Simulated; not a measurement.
# LaCu2 (P6/mmm): convergence with wavefunction cutoff

Aim: find how far wavefunction cutoff must go before the results for LaCu2 settle, at LDA. This setting moves, with any that are tied to it; all else stays.

Everything below comes from runs of the program. Logs are shortened: lines on timing, memory, paths and dates and some standing lists are left out, and cuts for length are marked.

## Step 1: The crystal as given

The structure is hexagonal, space group P6/mmm (No. 191). Conventional cell: a = 4.345 Å, b = 4.345 Å, c = 3.819 Å, α = 90.00°, β = 90.00°, γ = 120.00°. La (site symmetry 6/mmm) has 12 Cu at 3.15 Å as nearest neighbours. Around Cu (site symmetry -6m2) lie 3 Cu at 2.51 Å.

## Step 2: With wavefunction cutoff 200 eV

Contents of input.yaml:

```yaml
crystal:
  lattice:
    - [4.345, 0.0, 0.0]
    - [-2.1725, 3.7628803794, 0.0]
    - [0.0, 0.0, 3.819]
  atoms:
    - { symbol: La, position: [0.0, 0.0, 0.0] }
    - { symbol: Cu, position: [0.6666666667, 0.3333333333, 0.5] }
    - { symbol: Cu, position: [0.3333333333, 0.6666666667, 0.5] }
hamiltonian:
  xc: lda
  pseudopotentials: { kind: paw }
kpoints:
  mp_grid: { grid: [6, 6, 6] }
scf:
  occupations: { method: gaussian, width: 0.05 }
output:
  forces: true
  stress: true
  eigenvalues: true
basis:
  ecutwfc: "200 eV"
```

Potentials or basis: built-in PAW.

Command:

```sh
> dft run input.yaml --threads 2 --pin off --max-ram 5632MiB --backend cpu --events-out ev --progress --plain --runs-dir out
```

Run time: 0.78 s. Hardware: 2 threads of Arm Neoverse V2, shared host; peak memory 0.29 GiB.

What came out:

| Quantity | Value |
| --- | --- |
| Free energy | -19156.4294 eV |
| Pressure | -4.8 GPa |
| Band gap on the k mesh | none (metal or under the smearing width) |

## Step 3: With wavefunction cutoff 250 eV

Edit input.yaml of step 2 so:

```diff
@@ -21,2 +21,2 @@
 basis:
-  ecutwfc: "200 eV"
+  ecutwfc: "250 eV"
```

Potentials or basis: built-in PAW.

Command:

```sh
> dft run input.yaml --threads 2 --pin off --max-ram 5632MiB --backend cpu --events-out ev --progress --plain --runs-dir out
```

Run time: 0.81 s. Hardware: 2 threads of Arm Neoverse V2, shared host; peak memory 0.31 GiB.

Results:

```yaml
Free_energy: -19182.6090 eV
Pressure: -6.3 GPa
Band_gap_on_the_k_mesh: none (metal or under the smearing width)
```

## Step 4: With wavefunction cutoff 300 eV

Edit input.yaml of step 3 so:

```diff
@@ -21,2 +21,2 @@
 basis:
-  ecutwfc: "250 eV"
+  ecutwfc: "300 eV"
```

Command:

```sh
> dft run input.yaml --threads 2 --pin off --max-ram 5632MiB --backend cpu --events-out ev --progress --plain --runs-dir out
```

It took 0.99 s on 2 threads of Arm Neoverse V2, shared host; peak memory 0.32 GiB.

What came out:

```yaml
Free_energy: -19187.3080 eV
Pressure: -5.7 GPa
Band_gap_on_the_k_mesh: none (metal or under the smearing width)
```

## Step 5: With wavefunction cutoff 350 eV

Edit input.yaml of step 4 so:

```diff
@@ -21,2 +21,2 @@
 basis:
-  ecutwfc: "300 eV"
+  ecutwfc: "350 eV"
```

Command:

```sh
> dft run input.yaml --threads 2 --pin off --max-ram 5632MiB --backend cpu --events-out ev --progress --plain --runs-dir out
```

Wall time 1.2 s (2 threads of Arm Neoverse V2, shared host); peak memory 0.34 GiB.

What came out:

```yaml
Free_energy: -19187.9128 eV
Pressure: -6.2 GPa
Band_gap_on_the_k_mesh: none (metal or under the smearing width)
```

## Step 6: With wavefunction cutoff 400 eV

Edit input.yaml of step 5 so:

```diff
@@ -21,2 +21,2 @@
 basis:
-  ecutwfc: "350 eV"
+  ecutwfc: "400 eV"
```

Potentials or basis: built-in PAW.

Command:

```sh
> dft run input.yaml --threads 2 --pin off --max-ram 5632MiB --backend cpu --events-out ev --progress --plain --runs-dir out
```

Wall time 1.5 s (2 threads of Arm Neoverse V2, shared host); peak memory 0.35 GiB.

Results (log left out):

| Property | Result |
| --- | --- |
| Free energy | -19187.9541 eV |
| Pressure | -6.3 GPa |
| Band gap on the k mesh | none (metal or under the smearing width) |

## Step 7: With wavefunction cutoff 450 eV

Edit input.yaml of step 6 so:

```diff
@@ -21,2 +21,2 @@
 basis:
-  ecutwfc: "400 eV"
+  ecutwfc: "450 eV"
```

Command:

```sh
> dft run input.yaml --threads 2 --pin off --max-ram 5632MiB --backend cpu --events-out ev --progress --plain --runs-dir out
```

Run time: 1.7 s. Hardware: 2 threads of Arm Neoverse V2, shared host; peak memory 0.36 GiB.

The run converged. Its results:

- Free energy: -19187.9568 eV
- Pressure: -6.3 GPa
- Band gap on the k mesh: none (metal or under the smearing width)

## Step 8: With wavefunction cutoff 500 eV

Edit input.yaml of step 7 so:

```diff
@@ -21,2 +21,2 @@
 basis:
-  ecutwfc: "450 eV"
+  ecutwfc: "500 eV"
```

Command:

```sh
> dft run input.yaml --threads 2 --pin off --max-ram 5632MiB --backend cpu --events-out ev --progress --plain --runs-dir out
```

Wall time 1.8 s (2 threads of Arm Neoverse V2, shared host); peak memory 0.37 GiB.

Results (log left out):

```
Free energy            : -19187.9582 eV
Pressure               : -6.3 GPa
Band gap on the k mesh : none (metal or under the smearing width)
```

## Step 9: With wavefunction cutoff 600 eV

Edit input.yaml of step 8 so:

```diff
@@ -21,2 +21,2 @@
 basis:
-  ecutwfc: "500 eV"
+  ecutwfc: "600 eV"
```

Potentials or basis: built-in PAW.

Command:

```sh
> dft run input.yaml --threads 2 --pin off --max-ram 5632MiB --backend cpu --events-out ev --progress --plain --runs-dir out
```

Run time: 2.1 s. Hardware: 2 threads of Arm Neoverse V2, shared host; peak memory 0.39 GiB.

Results (log left out):

```yaml
Free_energy: -19187.9588 eV
Pressure: -6.3 GPa
Band_gap_on_the_k_mesh: none (metal or under the smearing width)
```

## Step 10: With wavefunction cutoff 800 eV

Edit input.yaml of step 9 so:

```diff
@@ -21,2 +21,2 @@
 basis:
-  ecutwfc: "600 eV"
+  ecutwfc: "800 eV"
```

Potentials or basis: built-in PAW.

Command:

```sh
> dft run input.yaml --threads 2 --pin off --max-ram 5632MiB --backend cpu --events-out ev --progress --plain --runs-dir out
```

Output:

```text
Warning: RAYON_NUM_THREADS=2 ignored (pool sized by the plan → 2); use --threads N
Engine: dft, aarch64-unknown-linux-gnu
Pseudopotentials: kind: paw
Pseudopotential: La, paw, valence charge 11, recommended cutoff 420 eV (normal), La.paw
Pseudopotential: Cu, paw, valence charge 19, recommended cutoff 420 eV (normal), Cu.paw
Functional definition: SPW92
  exchange = slater_x
  correlation = pw_c
Crystal: 3 atoms, lattice volume = 62.440 Å³
Basis set: ecut = 800 eV, 3191 PW (Γ)
Bands: 30, of which v1, the nominal top of the filled ones, is band 25 counted from 1 (24 counted from 0)
Symmetry: 24 space group operations
Space group: P6/mmm (ITA 191), of the structure as read, at distance tolerance 4.0e-5 Å
k-points: 28 of 216
Non-local potential: La, projectors of the file, l = 0: 3, l = 1: 2, l = 2: 2, l = 3: 3
Non-local potential: Cu, projectors of the file, l = 0: 3, l = 1: 2, l = 2: 3, l = 3: 1
PAW form: soft (Blöchl's): semilocal exchange-correlation on the pseudo side does not see the compensation charge
PAW frozen core: La, regenerated for the run's functional, and the local potential with it (the file was generated under x = pbe(κ = 0.804, μ = 0.2195149727645171), c = pbe(β = 0.06672455060314922))
PAW frozen core: Cu, regenerated for the run's functional, and the local potential with it (the file was generated under x = pbe(κ = 0.804, μ = 0.2195149727645171), c = pbe(β = 0.06672455060314922))
PAW one-centre angular grid: La, 590 points (default); XC on 64 Gauss nodes
PAW one-centre angular grid: Cu, 590 points (default); XC on 64 Gauss nodes
Initial density: superposition of atomic densities (neutral atoms: chi_scale 0, normalization atom), corrected by the library's trained network
Initial wavefunctions: pseudopotential atomic-orbital guess
Functional: x = slater, c = lda
SCF iter   1: F=—  HF=-19187.973095 eV  |F-HF|=—  |Δ(HF+E_count)|=         —  Δρ=1.47e-2  dr2=6.34e-2  ethr=1.77e-3  ⟨swp⟩=5.2  Hψ=2881  notcnv=0
preconditioner: auto → Resta (q_TF=auto, 2.620 Å⁻¹)  ε∞=15.6  [insulator: Δε(μ)=0.248 eV  Ē_g=6.845 eV  σ=0.050 eV  W_gap=0.64  n_scr=20 (ndim 8)  ℏωp=26.2 eV  f_vac=0.000  D(μ)=3.48/eV (n_scr^D=26)  ε∞_Penn≈15.6]
SCF iter   2: F=—  HF=-19187.961708 eV  |F-HF|=—  |Δ(HF+E_count)|=   1.14e-2  Δρ=3.08e-3  dr2=6.05e-3  ethr=1.29e-4  ⟨swp⟩=2.0  Hψ=1523  notcnv=0  defer=35
SCF iter   3: F=—  HF=-19187.959920 eV  |F-HF|=—  |Δ(HF+E_count)|=   1.79e-3  Δρ=2.03e-3  dr2=1.29e-3  ethr=1.23e-5  ⟨swp⟩=2.0  Hψ=1253  notcnv=0  defer=35
SCF iter   4: F=—  HF=-19187.959477 eV  |F-HF|=—  |Δ(HF+E_count)|=   4.43e-4  Δρ=1.76e-4  dr2=3.49e-5  ethr=2.64e-6  ⟨swp⟩=2.0  Hψ=1386  notcnv=0  defer=35
SCF iter   5: F=—  HF=-19187.959510 eV  |F-HF|=—  |Δ(HF+E_count)|=   3.28e-5  Δρ=4.32e-5  dr2=1.61e-6  ethr=7.12e-8  ⟨swp⟩=2.0  Hψ=1192  notcnv=0  defer=35
SCF iter   6: F=-19187.959510 eV  HF=-19187.959510 eV  |F-HF|=2.85e-8  |Δ(HF+E_count)|=   1.22e-7  Δρ=9.85e-6  dr2=8.31e-8  ethr=2.04e-10  ⟨swp⟩=7.3  Hψ=4153  notcnv=0
SCF 1 converged in 6 iterations: F = -19187.959510 eV  dr2 = 8.31e-8
SCF converged after 6 iterations
Free energy (F): -19187.959510 eV
Harris-Foulkes:  -19187.959510 eV  (|F-HF|=2.85e-8)
Internal energy: -19187.955169 eV  (E = F + TS)
E sigma→0 (E₀):  -19187.957340 eV
Entropy (-TS):   -0.004341 eV (-1.447 meV/atom)
Fermi energy:    12.370232 eV
--- Per-component energies (eV) ---
  E_band       = -908.316902
  E_kinetic    = 792.764535
  E_local      = -10989.449217  (includes V_loc(G=0)·N_el)
  E_nonlocal   = 883.703673
  E_hartree    = 4874.422431
  E_xc         = -315.383549
  E_vxc        = -376.977597  (∫ρ·V_xc dr)
  E_paw        = -8428.143592  (= ΣΔE_a)
  E_vpaw       = -967.227850  (= ΣTr[D̂ρ^β])
  E_aug_tail   = 0.000173  (compensation charges beyond the density's cutoff)
  E_ewald      = -6007.091660
  E_core_change = 1.222036  (= ΣΔE_core)
  E_smearing   = -0.004341  (= −TS)
  E_closure    = -0.000000  (closes the sum)
  Σ components = -19187.959510   (vs F -19187.959510, Δ=0.00e0)
--- Forces (eV/Å), atoms counted from 1 ---
  atom   1  La     0.00000000     0.00000000     0.00000000
  atom   2  Cu     0.00000000    -0.00000000     0.00000000
  atom   3  Cu    -0.00000000     0.00000000     0.00000000
  max |Σ_I F_I| component: 1.16e-17 eV/Å
--- Stress (GPa, compression-positive) ---
       -6.857479       0.000000       0.000000
        0.000000      -6.857479       0.000000
        0.000000       0.000000      -5.103149
  P = ⅓ Tr σ = -6.2727 GPa (-62.727 kbar)
--- Band table (eV; the first three rows and the last of 28) ---
  k-point 0: bands = ["-99.4286", "-99.4194", "-57.2563", "-57.2508", "-57.2508", "-57.2469", "-57.2023", "-57.2023", "-20.1786", "-3.7175", "-3.7175", "-3.5688", "6.0943", "8.6526", "9.2613", "9.2613", "9.2961", "9.2961", "9.4755", "9.4755", "9.6959", "9.8406", "9.8406", "12.7150", "12.7150", "13.0356", "14.0108", "14.1637", "14.3697", "14.3697"]
  k-point 1: bands = ["-99.4286", "-99.4194", "-57.2563", "-57.2508", "-57.2508", "-57.2470", "-57.2023", "-57.2023", "-20.1643", "-3.7731", "-3.6972", "-3.6972", "6.5109", "8.7760", "9.1304", "9.1304", "9.3465", "9.3465", "9.3479", "9.3479", "9.7794", "9.8999", "9.8999", "12.9866", "13.0077", "13.0077", "13.9736", "14.0132", "14.3854", "14.3854"]
  k-point 2: bands = ["-99.4286", "-99.4194", "-57.2564", "-57.2508", "-57.2508", "-57.2471", "-57.2023", "-57.2023", "-20.1356", "-4.1500", "-3.6560", "-3.6560", "7.4863", "8.9694", "8.9694", "9.0894", "9.1359", "9.1359", "9.3700", "9.3700", "9.9545", "9.9656", "9.9656", "11.6225", "13.6332", "13.6332", "14.0174", "14.1942", "14.4395", "14.4395"]
  k-point 27: bands = ["-99.4240", "-99.4240", "-57.2555", "-57.2518", "-57.2518", "-57.2266", "-57.2266", "-57.1976", "-20.0969", "-4.2088", "-3.8595", "-3.8595", "8.5004", "8.5004", "8.8244", "8.9130", "9.5506", "9.5506", "9.8956", "9.8956", "9.9039", "9.9039", "10.0569", "10.4966", "12.7077", "12.7077", "13.9954", "14.3028", "14.3569", "14.4541"]
```

Wall time 2.8 s (2 threads of Arm Neoverse V2, shared host); peak memory 0.45 GiB.

Results:

```
Free energy            : -19187.9595 eV
Pressure               : -6.3 GPa
Band gap on the k mesh : none (metal or under the smearing width)
```

## Step 11: The series at a glance

```
wavefunction cutoff  energy less the tightest run, at zero smearing (meV/atom)  pressure (GPa)  SCF cycles  CPU time (s)  peak memory (GiB)
             200 eV                                                   10510.02           -4.84           8           1.4               0.29
             250 eV                                                    1783.49           -6.32           7           1.5               0.31
             300 eV                                                     217.15           -5.75           7           1.8               0.32
             350 eV                                                      15.58           -6.20           7           2.2               0.34
             400 eV                                                       1.81           -6.26           7           2.8               0.35
             450 eV                                                       0.92           -6.27           7           3.3               0.36
             500 eV                                                       0.45           -6.27           7           3.4               0.37
             600 eV                                                       0.24           -6.27           6           4.1               0.39
             800 eV                                                       0.00           -6.27           6           5.4               0.45
```

Against the tightest run, the energy stays within 1 meV/atom from 450 eV on; the pressure stays within 0.1 GPa from 350 eV on. The tightest run that finished is the yardstick and may itself not be fully converged.

Caveats: the PAW data sets come from PBE, with cores solved anew for the run's functional, which leaves a small shift of forces and pressure.
